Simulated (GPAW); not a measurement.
Runs of GPAW 26.7.0 on TiO2. It takes space group P4_2/mnm (No. 136, tetragonal). Conventional cell: a = 4.600 Å, b = 4.600 Å, c = 2.959 Å, α = 90.00°, β = 90.00°, γ = 90.00°. Around Ti (site symmetry mmm) lie 6 O at 1.95 to 1.98 Å. O (site symmetry m2m) is surrounded by 3 Ti at 1.95 to 1.98 Å. The cell is a database's computed one.

```tsv
task	level	potentials or basis	cell	cutoff (eV)	maxiter	optimizer	fmax	max steps	target pressure	other keys	gap on the mesh (eV)	pressure (GPa)	V0 of scaled cells (Å³/atom)	B0 (GPa)	largest force (eV/Å)
equation of state	PBE	PAW data sets generated in the run's folder for this functional, pw	as given	800	150	-	-	-	-	-	-	-	10.69	228	-
relaxation of cell and atoms	PBEsol+D3(BJ)	PAW data sets generated in the run's folder for this functional, pw	relaxed to 20 GPa	800	150	FIRE	0.05 eV/Å	100	20 GPa	-	1.96	19.3	-	-	0.01
single point	PBE	GPAW PAW data sets (gpaw-data 1.2.1), pw	as given	1200	80	-	-	-	-	several, not listed	1.87	5.7	-	-	(b)
band structure	optPBE-vdW	GPAW PAW data sets (gpaw-data 1.2.1), pw	as given	800	150	-	-	-	-	-	1.87	-	-	-	0.10
equation of state	vdW-DF	GPAW PAW data sets (gpaw-data 1.2.1), pw	as given	800	150	-	-	-	-	-	-	-	(a)	216	-
band structure	vdW-DF2	GPAW PAW data sets (gpaw-data 1.2.1), pw	as given	800	150	-	-	-	-	-	1.85	-	-	-	0.20
relaxation of cell and atoms	PBE+D3(BJ)	GPAW PAW data sets (gpaw-data 1.2.1), pw	relaxed	800	150	BFGS	0.05 eV/Å	100	-	-	1.85	0.2	-	-	0.04
```

Alike in all rows: no spin polarisation; k mesh 4 × 4 × 6; smearing fermi-dirac 0.05 eV.

Estimate the missing entries.

(a) 11.00; (b) 0.03.

Caveats: the PAW data sets were made with another functional, which shifts forces and pressure a little (some runs); the cell was scaled at fixed shape and fractional positions, which overstates the stiffness of a crystal with free parameters, most of all of layers and chains (some runs); the real-space grid changes only in steps as the cell moves (some runs).

A k mesh can miss the band edges.

Wall time of the runs with 6 atoms in the input: PBE single point, 1.9 min; PBE+D3(BJ) cell relaxation, 2.1 min; vdW-DF2 band structure, 2.2 min; optPBE-vdW band structure, 2.4 min; PBE equation of state, 6.2 min; vdW-DF equation of state, 7 min; PBEsol+D3(BJ) cell relaxation, 16 min. They ran on one thread of Intel Xeon Platinum 8488C (Sapphire Rapids). The times give a sense of scale, and aren't a controlled comparison. The hosts were shared with other jobs, which can slow a run.
